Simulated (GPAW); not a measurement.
# EuO (Fm-3m) in GPAW: further runs

Aim: see how the results for EuO move with the level of theory and the settings. Levels: PBE+D3, LDA, r2SCAN. Tasks: equation of state, band structure.

All numbers are computed with GPAW 26.7.0; they aren't measurements. Logs are shortened: lines on timing, memory, paths and dates and some standing lists are left out, and cuts for length are marked. The log counts tension as positive stress, the text compression.

**The experiment to reproduce.**

From a printed reference work, monograph, for a bulk crystal of EuO at 300 K: band gap 1.115 eV (optical).

The runs below are set against these values where they give the same quantity.

### Step 1. Starting point

The structure is cubic, space group Fm-3m (No. 225). The conventional cell has a = 5.144 Å, b = 5.144 Å, c = 5.144 Å, α = 90.00°, β = 90.00°, γ = 90.00°. Eu (site symmetry m-3m) has 6 O at 2.57 Å as nearest neighbours. Around O (site symmetry m-3m) lie 6 Eu at 2.57 Å.

### Step 2. Equation of state, PBE+D3, collinear spin, ferromagnetic start

run.py reads:

```python
from ase.calculators.mixing import SumCalculator
from ase.eos import EquationOfState
from ase.io import Trajectory, read
from ase.units import GPa
from dftd3.ase import DFTD3
from gpaw import GPAW, PW

atoms = read('EuO.xyz')
atoms.set_initial_magnetic_moments([7.0, 0.0])

traj = Trajectory('eos.traj', 'w')
volumes, energies = [], []
for x in [0.94, 0.96, 0.98, 1.0, 1.02, 1.04, 1.06]:
    a = atoms.copy()
    a.set_cell(atoms.cell * x**(1 / 3), scale_atoms=True)
    calc = GPAW(mode=PW(800),
                xc='PBE',
                kpts={'size': (6, 6, 6), 'gamma': True},
                occupations={'name': 'fermi-dirac', 'width': 0.05},
                nbands=25,
                convergence={'density': 1e-05, 'energy': 1e-05},
                maxiter=150,
                txt=f'eos-{x:.2f}.txt')
    a.calc = SumCalculator([calc, DFTD3(method='pbe', damping='d3zero')])
    energies.append(a.get_potential_energy())
    volumes.append(a.get_volume())
    p = -a.get_stress()[:3].mean() / GPa
    calc.write(f'eos-{x:.2f}.gpw')
    traj.write(a)
    print(f'{x:.2f} {volumes[-1]:10.4f} A^3 {energies[-1]:14.6f} eV {p:9.3f} GPa', flush=True)

v0, e0, B = EquationOfState(volumes, energies, eos='birchmurnaghan').fit()
print(f'V0 = {v0:.4f} A^3, E0 = {e0:.6f} eV, B0 = {B / GPa:.2f} GPa')
```

EuO.xyz reads:

```xyz
2
Lattice="0.0000000000 2.5719500000 2.5719500000 2.5719500000 0.0000000000 2.5719500000 2.5719500000 2.5719500000 0.0000000000" Properties=species:S:1:pos:R:3 pbc="T T T"
Eu     0.0000000000      0.0000000000      0.0000000000
O      2.5719500000      2.5719500000      2.5719500000
```

Potentials or basis: GPAW PAW data sets (gpaw-data 1.2.1), pw.

The run is started by

```
> OMP_NUM_THREADS=1 python run.py
```

What it wrote:

```text
__  _  _
 | _ |_)|_||  |
 |__||  | ||/\| - 26.7.0

Input parameters:
  mode=PW(ecut=800.0),
  convergence={'density': 1e-05, 'energy': 1e-05},
  kpts=MonkhorstPack(size=(6, 6, 6), gamma=True),
  maxiter=150,
  nbands=25,
  occupations=Occupations(name='fermi-dirac', width=0.05),
  xc=XC(name='PBE')

Diagonalizing LCAO Hamiltonian
Converting LCAO to pw mode

               O

       Eu

Atoms  # Å, Bohr magnetons
|   | symbol |        x |        y |        z |    initial magnetic moments |
|---|--------|----------|----------|----------|-----------------------------|
| 0 |     Eu | 0.000000 | 0.000000 | 0.000000 | ( 0.0000,  0.0000,  7.0000) |
| 1 |      O | 2.519446 | 2.519446 | 2.519446 | ( 0.0000,  0.0000,  0.0000) |

Unit cell  # Å
| periodic |        x |        y |        z |  lengths |    angles |
|----------|----------|----------|----------|----------|-----------|
|      yes | 0.000000 | 2.519446 | 2.519446 | 3.563035 | 60.000000 |
|      yes | 2.519446 | 0.000000 | 2.519446 | 3.563035 | 60.000000 |
|      yes | 2.519446 | 2.519446 | 0.000000 | 3.563035 | 60.000000 |

Number of symmetries: 48
Symmetry operations  # r_c * U_cc + t_c -> r_c
|    | kind |            matrix            |
|----|------|------------------------------|
|  0 |  σ   |  1, 0, 0,  1, 0,-1,  1,-1, 0 |
|  1 |  C2  |  1, 0, 0,  1,-1, 0,  1, 0,-1 |
|  2 |  E   |  1, 0, 0,  0, 1, 0,  0, 0, 1 |
|  3 |  σ   |  1, 0, 0,  0, 0, 1,  0, 1, 0 |
|  4 |  C4  |  1, 0,-1,  1, 0, 0,  1,-1, 0 |
|  5 |  S6  |  1, 0,-1,  1,-1, 0,  1, 0, 0 |
|  6 |  σ   |  1, 0,-1,  0, 1,-1,  0, 0,-1 |
|  7 |  C3  |  1, 0,-1,  0, 0,-1,  0, 1,-1 |
|  8 |  S6  |  1,-1, 0,  1, 0, 0,  1, 0,-1 |
|  9 |  C4  |  1,-1, 0,  1, 0,-1,  1, 0, 0 |
| 10 |  C3  |  1,-1, 0,  0,-1, 1,  0,-1, 0 |
| 11 |  σ   |  1,-1, 0,  0,-1, 0,  0,-1, 1 |
| 12 |  σ   |  0, 1, 0,  1, 0, 0,  0, 0, 1 |
| 13 |  C4  |  0, 1, 0,  0, 1,-1, -1, 1, 0 |
| 14 |  C3  |  0, 1, 0,  0, 0, 1,  1, 0, 0 |
| 15 |  S6  |  0, 1, 0, -1, 1, 0,  0, 1,-1 |
| 16 |  C2  |  0, 1,-1,  1, 0,-1,  0, 0,-1 |
| 17 |  σ   |  0, 1,-1,  0, 1, 0, -1, 1, 0 |
| 18 |  S4  |  0, 1,-1,  0, 0,-1,  1, 0,-1 |
| 19 |  C4  |  0, 1,-1, -1, 1, 0,  0, 1, 0 |
| 20 |  C3  |  0, 0, 1,  1, 0, 0,  0, 1, 0 |
| 21 |  σ   |  0, 0, 1,  0, 1, 0,  1, 0, 0 |
| 22 |  S6  |  0, 0, 1,  0,-1, 1, -1, 0, 1 |
| 23 |  C4  |  0, 0, 1, -1, 0, 1,  0,-1, 1 |
| 24 |  S4  |  0, 0,-1,  1, 0,-1,  0, 1,-1 |
| 25 |  C3  |  0, 0,-1,  0, 1,-1,  1, 0,-1 |
| 26 |  C2  |  0, 0,-1,  0,-1, 0, -1, 0, 0 |
| 27 |  S6  |  0, 0,-1, -1, 0, 0,  0,-1, 0 |
| 28 |  S4  |  0,-1, 1,  1,-1, 0,  0,-1, 0 |
| 29 |  C4  |  0,-1, 1,  0, 0, 1, -1, 0, 1 |
| 30 |  C2  |  0,-1, 1,  0,-1, 0,  1,-1, 0 |
| 31 |  σ   |  0,-1, 1, -1, 0, 1,  0, 0, 1 |
| 32 |  C3  |  0,-1, 0,  1,-1, 0,  0,-1, 1 |
| 33 |  S6  |  0,-1, 0,  0, 0,-1, -1, 0, 0 |
| 34 |  S4  |  0,-1, 0,  0,-1, 1,  1,-1, 0 |
| 35 |  C2  |  0,-1, 0, -1, 0, 0,  0, 0,-1 |
| 36 |  C2  | -1, 1, 0,  0, 1, 0,  0, 1,-1 |
| 37 |  S6  | -1, 1, 0,  0, 1,-1,  0, 1, 0 |
| 38 |  S4  | -1, 1, 0, -1, 0, 1, -1, 0, 0 |
| 39 |  C3  | -1, 1, 0, -1, 0, 0, -1, 0, 1 |
| 40 |  S6  | -1, 0, 1,  0, 0, 1,  0,-1, 1 |
| 41 |  C2  | -1, 0, 1,  0,-1, 1,  0, 0, 1 |
| 42 |  C3  | -1, 0, 1, -1, 1, 0, -1, 0, 0 |
| 43 |  S4  | -1, 0, 1, -1, 0, 0, -1, 1, 0 |
| 44 |  C2  | -1, 0, 0,  0, 0,-1,  0,-1, 0 |
| 45 |  i   | -1, 0, 0,  0,-1, 0,  0, 0,-1 |
| 46 |  σ   | -1, 0, 0, -1, 1, 0, -1, 0, 1 |
| 47 |  C2  | -1, 0, 0, -1, 0, 1, -1, 1, 0 |

BZ-sampling:
  Number of BZ points: 216
  Number of IBZ points: 16

  Monkhorst-Pack size: [6, 6, 6]
  Monkhorst-Pack shift: [0.08333333333333333, 0.08333333333333333, 0.08333333333333333]

K-points  # in reciprocal-cell coordinates
|     |                                coordinates |     weight |
|-----|--------------------------------------------|------------|
|   0 | (  0.00000000,   0.00000000,   0.00000000) | 0.00462963 |
|   1 | (  0.16666667,   0.16666667,   0.00000000) | 0.02777778 |
|   2 | (  0.16666667,   0.16666667,   0.16666667) | 0.03703704 |
|   3 | (  0.33333333,   0.16666667,   0.16666667) | 0.05555556 |
|   4 | (  0.33333333,   0.33333333,  -0.33333333) | 0.05555556 |
|   5 | (  0.33333333,   0.33333333,   0.00000000) | 0.02777778 |
|   6 | (  0.33333333,   0.33333333,   0.16666667) | 0.11111111 |
|   7 | (  0.33333333,   0.33333333,   0.33333333) | 0.03703704 |
|   8 | (  0.50000000,   0.33333333,  -0.33333333) | 0.11111111 |
|   9 | (  0.50000000,   0.33333333,  -0.16666667) | 0.05555556 |
| ... |                                            |            |
|  15 | (  0.50000000,   0.50000000,   0.50000000) | 0.01851852 |

Plane wave coefficients: 1676
Cutoff: 800.0 eV

Spin-components: 2 (collinear spins)
Bands:           25
Projectors:      13
Spin-degeneracy: 1
Datatype:        complex128

Parallelization:
  kpt:    1
  domain: 1
  band:   1

Density:
  Valence electrons: 23.0
  Components: 2
  Grid points: [24 24 24]
  Charge: 0.0  # |e|

Potential:
  Grid points: [24 24 24]

species:
  Eu:
    name:    Europium
    Z:       63.0
    valence: 17
    core:    46
    charge:  0.0  # [|e|]
    compensation charges:
      type: gauss
      rc: 0.35  # [Å]
      lmax: 2
    cutoffs:
      filter: 1.17  # [Å]
      core: 1.91  # [Å]
    projectors
    | kind |    occ | energy [eV] | rcut [Å] |
    |------|--------|-------------|----------|
    |   5s |  2.000 |     -44.666 |    1.164 |
    |   6s |  2.000 |      -3.623 |    1.164 |
    |   5p |  6.000 |     -23.775 |    1.164 |
    |   6p |  0.000 |      -1.197 |    1.164 |
    |   5d |  0.000 |      -1.557 |    1.164 |
    |   4f |  7.000 |      -2.712 |    1.164 |
    |    d |        |      25.654 |    1.164 |
    |    f |        |      24.500 |    1.164 |

    Using partial waves for Eu as LCAO basis

  O:
    name:    Oxygen
    Z:       8.0
    valence: 6
    core:    2
    charge:  0.0  # [|e|]
    compensation charges:
      type: gauss
      rc: 0.21  # [Å]
      lmax: 2
    cutoffs:
      filter: 1.17  # [Å]
      core: 0.83  # [Å]
    projectors
    | kind |    occ | energy [eV] | rcut [Å] |
    |------|--------|-------------|----------|
    |   2s |  2.000 |     -23.961 |    0.688 |
    |   2p |  4.000 |      -9.029 |    0.598 |
    |    s |        |       3.251 |    0.688 |
    |    p |        |      18.182 |    0.598 |
    |    d |        |       0.000 |    0.619 |

    Using partial waves for O as LCAO basis

Reference energy: -297121.663913  # eV

eigensolver:
  PPCG
  Converge bands: occupied
  niter=2

density mixing:
  MSR1-Mixer
  Pratt-step length: 0.05
  Maximum mixing coefficient: 0.75
  Old densities: 10
  SVD Regularization: 0.005
  Good broyden scale: 1.0
  Trust region scale: 1.0
  Backstep threshold: 4.0
  History deletion threshold: 6.0
  Fourier metric: weight=20.0, sigma=0.015

occupation numbers:
  Fermi-Dirac:
    width: 0.0500  # eV

poisson solver:
  ecut: 6400.0  # eV

xc functional:
  name: PBE with 2 nearest neighbor stencil

convergence criteria:
- Maximum integral of absolute [dens]ity change: 1e-05 electrons / valence electron
- Maximum [total energy] change in last 3 cyles: 1e-05 eV / valence electron
- Maximum integral of absolute [eigenst]ate change: 4e-08 eV^2 / valence electron
maximum number of iterations: 150

SCF iterations
|iter     | |      energy | eigst |  dens |  magmom |
|---------|-|-------------|-------|-------|---------|
|iter:   1| |  -23.882552 | -0.52 |       |  +7.0101|
|iter:   2| |  -21.725862 | -1.49 | -0.65 |  +6.9370|
|iter:   3| |  -21.096052 | -2.02 | -1.04 |  +6.9211|
|iter:   4| |  -20.727647 | -1.38 | -1.19 |  +6.9008|
|iter:   5| |  -20.699811 | -3.53 | -1.31 |  +6.8993|
|iter:   6| |  -20.676449 | -2.73 | -1.40 |  +6.9000|
|iter:   7| |  -20.690393 | -3.34 | -1.79 |  +6.9246|
|iter:   8| |  -20.685084 | -3.65 | -1.89 |  +6.9477|
|iter:   9| |  -20.685542 | -4.01 | -2.25 |  +6.9584|
|iter:  10| |  -20.685822 | -4.89 | -2.83 |  +6.9603|
|iter:  11| |  -20.685871 | -5.85 | -3.07 |  +6.9624|
|iter:  12| |  -20.685868c| -7.02 | -3.63 |  +6.9636|
|iter:  13| |  -20.685868c| -7.50c| -4.13 |  +6.9644|
|iter:  14| |  -20.685868c| -8.55c| -5.06c|  +6.9644|

Converged in 14 steps
Energy contributions relative to reference atoms: (reference = -297121.663913)

Energy contributions:
  Kinetic:          12.601121
  Coulomb:         -12.167082
  Zero:              0.484656
  External:          0.000000
  Xc:              -21.599046
  Entropy:          -0.011034
  Spinorbit:         0.000000
  ----------------------------
  Free energy:     -20.691385
  Extrapolated:    -20.685868

dipole moment: (-28.059270, -28.059270, -28.059270)  # |e|*Ang

Total magnetic moment: (0.000000, 0.000000, 6.964449)

Local magnetic moments
|        x |        y |         z |
|----------|----------|-----------|
| 0.000000 | 0.000000 |  6.571790 |  # Eu   0
| 0.000000 | 0.000000 | -0.070998 |  # O    1

Fermi level: 11.340
Eigenvalues  # (at kpt = [0.000, 0.000, 0.000])
| band index |      eig [eV] | occ [0-1] |      eig [eV] | occ [0-1] |
|------------|---------------|-----------|---------------|-----------|
|          0 |       -30.145 |     1.000 |       -27.108 |     1.000 |
|        ... |               |           |               |           |
|          3 |        -8.466 |     1.000 |        -6.119 |     1.000 |
|          4 |        -7.623 |     1.000 |        -6.119 |     1.000 |
|          5 |         7.277 |     1.000 |         7.373 |     1.000 |
|          6 |         7.277 |     1.000 |         7.373 |     1.000 |
|          7 |         7.277 |     1.000 |         7.373 |     1.000 |
|          8 |        10.581 |     1.000 |        12.328 |     0.000 |
|          9 |        11.077 |     0.995 |        14.073 |     0.000 |
|         10 |        11.077 |     0.995 |        14.073 |     0.000 |
|         11 |        11.077 |     0.995 |        14.073 |     0.000 |
|         12 |        11.204 |     0.938 |        14.863 |     0.000 |
|         13 |        11.376 |     0.330 |        15.857 |     0.000 |
|         14 |        11.376 |     0.330 |        15.857 |     0.000 |
|         15 |        11.376 |     0.330 |        15.857 |     0.000 |
|         16 |        12.944 |     0.000 |        15.930 |     0.000 |
|         17 |        12.944 |     0.000 |        15.930 |     0.000 |
|        ... |               |           |               |           |
|         24 |        32.283 |     0.000 |        33.006 |     0.000 |

No gap
No difference between direct/indirect transitions

Stress tensor  # eV/Ang^3
|         x |         y |         z |
|-----------|-----------|-----------|
| -0.012490 | -0.000000 |  0.000000 |
| -0.000000 | -0.012490 |  0.000000 |
|  0.000000 |  0.000000 | -0.012490 |

# Writing to eos-0.94.gpw (mode='')
```

It took 4.1 min on 1 thread of Arm Neoverse V2, shared host; peak memory 0.37 GiB.

Results:

```
Equilibrium volume : 15.88 Å³/atom (rough: see the caveat)
Bulk modulus       : 107 GPa (rough)
```

Energy against volume, from the lowest point:
```
volume (Å³/atom)  energy (meV/atom)
          15.992               0.00
          16.333               3.83
          16.673              11.76
          17.013              23.32
          17.354              38.14
          17.694              55.83
          18.034              75.95
```

Caveat: one-centre terms of the f shell are cut off; the minimum lies near or beyond the end of the volumes run; spin-orbit coupling is left out, which moves the levels of the heavy elements; without U or exact exchange the f levels are misplaced, which can close gaps and shift moments and volumes. The state reached can hang on the start; a lower one may exist.

(Continued in part 2 of 2.)
